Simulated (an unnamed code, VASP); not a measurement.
# GaAs in VASP and in the unnamed code

```
CELL_PARAMETERS angstrom
3.99359 0.00000 0.00000
-1.99680 3.45855 0.00000
0.00000 0.00000 6.58611
ATOMIC_POSITIONS crystal
As 0.66667 0.33333 0.87402
As 0.33333 0.66667 0.37402
Ga 0.66667 0.33333 0.49998
Ga 0.33333 0.66667 0.99998
```

Measurements of this composition are mostly on another form, of space group No. 216.

Alike in both runs: task elastic constants; functional PBE; k mesh 6 × 6 × 3; no spin polarisation.

|  | VASP | unnamed code |
| --- | --- | --- |
| version | VASP 6.6.1 | unnamed code |
| potentials or method | VASP PAW PBE potentials, release 64 (As, Ga_d) | unnamed-code PAW |
| plane-wave cutoff (eV) | 600 | 420 |
| occupations | fermi-dirac, width 0.05 eV | fixed |
| valence electrons in the cell | 36 | 56 |

|  | VASP | unnamed code | unnamed code less VASP |
| --- | --- | --- | --- |
| elastic constant that differs most (GPa) | 132 | 159 | +26.3 |
| Voigt bulk modulus (GPa) | 57 | 74 | +16.1 |

The two sets of potentials don't hold the same shells in valence.

How long it took:

|  | VASP | unnamed code |
| --- | --- | --- |
| wall time | not given | 179 s |
| run on | 1 core | 2 threads |
| processor | Intel Xeon Platinum 8375C (Ice Lake) | Intel Xeon at 2.5 GHz (Skylake/Cascade Lake) |
| launch command | `mpirun -np 1 vasp_std > vasp.out` | `dft run input.yaml --threads 2 --pin off --max-ram 5632MiB --backend cpu --events-out ev --progress --plain --runs-dir out` |

Each run was timed once on a host shared with other jobs, which can slow it. The unnamed code's time covers its whole relaxation, of 20 steps. The unnamed code was a development build.
